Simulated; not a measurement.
# ScB$_{2}$: enthalpy against pressure

ScB$_{2}$, P6/mmm, a = 3.126 Å, c = 3.484 Å. The structure is a COD entry; whether it is the stable form wasn't checked. The program: PBEsol, PAW, 420 eV, Γ-centred 15×15×12 mesh on 3 atoms, Gaussian smearing 0.10 eV; no spin polarisation. Cell and atoms are relaxed at each pressure, and no other structure is tried, so the rows at high pressure may lie past a change of phase. y is the enthalpy over the state at zero pressure; there V0 = 9.828 Å³/atom. The pressures are the targets, met within 0.05 GPa.

```
P (GPa) y (eV/atom)
   -2.0      -0.1233
    0.0       0.0000
    2.0       0.1221
    5.0            ?
   10.0       0.5991
   20.0       1.1733
   40.0       2.2617
```

Q: Fit y = c1 P + c2 P² + c3 P³ to the other rows, say what c1 and c2 mean, and predict the missing value.

A: Least squares on the rows shown. y = 0.061306 P − 0.00014517 P² + 6.5233×10⁻⁷ P³. Since dH/dP = V, c1 is V0: 0.061306 eV/GPa × 160.2 = 9.821 Å³ against 9.828; c2 = −V0/(2B0) gives B0 = 211 GPa, where a Birch–Murnaghan fit to the volumes of the same runs (not shown) gives 199 GPa: a cubic over this range folds the higher terms into c2. At P = 5.0 the fit asked for gives 0.3030 eV/atom. The run gave 0.3030 eV/atom, the same to the digits shown.

The mesh isn't the same in all rows (15×15×12, 18×18×12).

Timing: 7 of the runs behind this (inputs of 3 atoms) took 11 to 96 s of wall time each (median 15 s), on one thread of AMD EPYC 7571 (where recorded). Among them: PBEsol cell relaxation, 96 s. Launch command of the longest: `dft run input.yaml --threads 1 --pin off --max-ram 2560MiB --backend cpu --events-out ev --progress --plain --runs-dir out`. Some hosts were shared, so the times are rough. The program was a development build.
